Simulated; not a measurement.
CaCl2:

```
CELL_PARAMETERS angstrom
6.40524 0.00000 0.00000
0.00000 6.40524 0.00000
0.00000 0.00000 4.18433
ATOMIC_POSITIONS crystal
Ca 0.00000 0.00000 0.00000
Ca 0.50000 0.50000 0.50000
Cl 0.19680 0.80320 0.50000
Cl 0.30320 0.30320 0.00000
Cl 0.80320 0.19680 0.50000
Cl 0.69680 0.69680 0.00000
```

The cell comes from a database or a generator and needn't be the stable form of this composition.

```yaml
Program: an electronic-structure code
Task: relaxation of cell and atoms
Functional: PBEsol
Potentials_or_basis: built-in PAW
Cutoff: "420 eV (not typed: the program's choice for these potentials)"
k_mesh: 3 × 3 × 5
Occupations: fermi-dirac, width 0.05 eV
Spin: no spin polarisation
```

At the start: volume 28.61 Å³/atom.

Q: Where does the relaxation end?

A: It ends after 4 steps and the volume is 27.73 Å³/atom (-3.1 %); space group P4_2/mnm (No. 136, to 0.05 Å).

The path:
| step | energy change (eV) | largest force (eV/Å) | volume (Å³) |
| --- | --- | --- | --- |
| 1 | 0.0000 | 0.0535 | 171.67 |
| 2 | -0.0183 | 0.0224 | 166.12 |
| 3 | -0.0186 | 0.0048 | 166.41 |
| 4 | -0.0186 | 0.0048 | 166.41 |

Final structure:
```
Ca Cl
1.0
     6.34329    0.00000    0.00000
     0.00000    6.34329    0.00000
     0.00000    0.00000    4.13570
Ca Cl
2 4
Direct
  0.00000 0.00000 0.00000
  0.50000 0.50000 0.50000
  0.19663 0.80337 0.50000
  0.30337 0.30337 0.00000
  0.80337 0.19663 0.50000
  0.69663 0.69663 0.00000
```

Caveat: the plane-wave basis is chosen anew once the cell has moved, so the energies of steps on either side of that aren't comparable; the PAW data sets come from PBE, with cores solved anew for the run's functional, which leaves a small shift of forces and pressure.

Run time: the PBEsol cell relaxation behind this (6 atoms in its input) took 8.2 s of wall time on 2 threads of Arm Neoverse V2, with a peak memory of 0.41 GiB. The command was `dft run input.yaml --threads 2 --pin off --max-ram 5632MiB --backend cpu --events-out ev --progress --plain --runs-dir out`. The host was shared with other jobs. The program was a development build.
